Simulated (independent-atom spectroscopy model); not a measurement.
## Microprobe k-ratios of K₃NbO₈

Material: K₃NbO₈, density 3.139 g/cm³ (from a cell in the Crystallography Open Database). k-ratios are calculated against notional pure-element standards by Monte Carlo with 8000 tracks; absorption is included, secondary fluorescence is not, and H to Be give no line. Absorption of lines under 1 keV comes from tables that are poor there, so their k-ratios are uncertain by tens of per cent; lines near an edge of the matrix are ill-defined too.

Beam 10 keV at normal incidence, take-off angle 40°.

| line | mass share (%) | k-ratio | k / mass fraction | escaping fraction | mean depth (nm) |
| --- | --- | --- | --- | --- | --- |
| K Kα | 34.7 | 0.324 | 0.93 | 0.94 | 230 |
| Nb Lα | 27.5 | 0.227 | 0.83 | 0.93 | 260 |
| O Kα | 37.8 | 0.149 | 0.39 | 0.28 | 300 |

Run: 0.36 s of CPU time on 1 thread of Intel(R) Xeon(R) Processor @ 2.60GHz (shared host), peak memory 0.87 GiB. The time includes the standards where they had not yet been cached.
